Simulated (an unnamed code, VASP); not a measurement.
One calculation of RbCl, two programs

```
Rb Cl
1.0
     3.93597    0.00000    0.00000
     0.00000    3.93597    0.00000
     0.00000    0.00000    3.93597
Rb Cl
1 1
Direct
  0.00000 0.00000 0.00000
  0.50000 0.50000 0.50000
```

Alike in both runs: task electric field gradients; functional r2SCAN; k mesh 6 × 6 × 6; occupations fermi-dirac, width 0.03 eV; no spin polarisation.

```csv
,VASP,unnamed code
version,VASP 6.6.1,unnamed code
potentials or method,"VASP PAW PBE potentials, release 64 (Rb_sv, Cl), cutoff 520 eV","all-electron PAW with datasets made for the crystal, scalar-relativistic"
```

|  | VASP | unnamed code | unnamed code less VASP |
| --- | --- | --- | --- |
| gap on the k mesh at the Fermi level (eV) | 5.75 | 5.75 | -0.005 |
| pressure (GPa) | -0.1 | -0.1 | 0.00 |
| Vzz of the field gradient on the site that differs most (V/Å²) | 0.0 | 0.0 | 0.00 |

The unnamed code ran all-electron here, so the differences hold the error of VASP's frozen core and of both bases. The unnamed code warned: «gradients_without_spin_orbit».

Caveats: the PAW data sets were made with another functional, which shifts forces and pressure a little (VASP). A k mesh can miss the band edges. r2SCAN opens gaps a little over a GGA but as a rule still falls short of measured ones.

Run times:

- unnamed code: 8.6 s of wall time on 1 thread of an Arm Neoverse V2, started by `dft run input.yaml --threads 1 --pin off --max-ram 2048MiB --backend cpu --events-out ev --progress --plain --runs-dir out`.

Each run was timed once on a shared host, so it is rough. A run may also have computed things that aren't shown. The unnamed code was a development build.
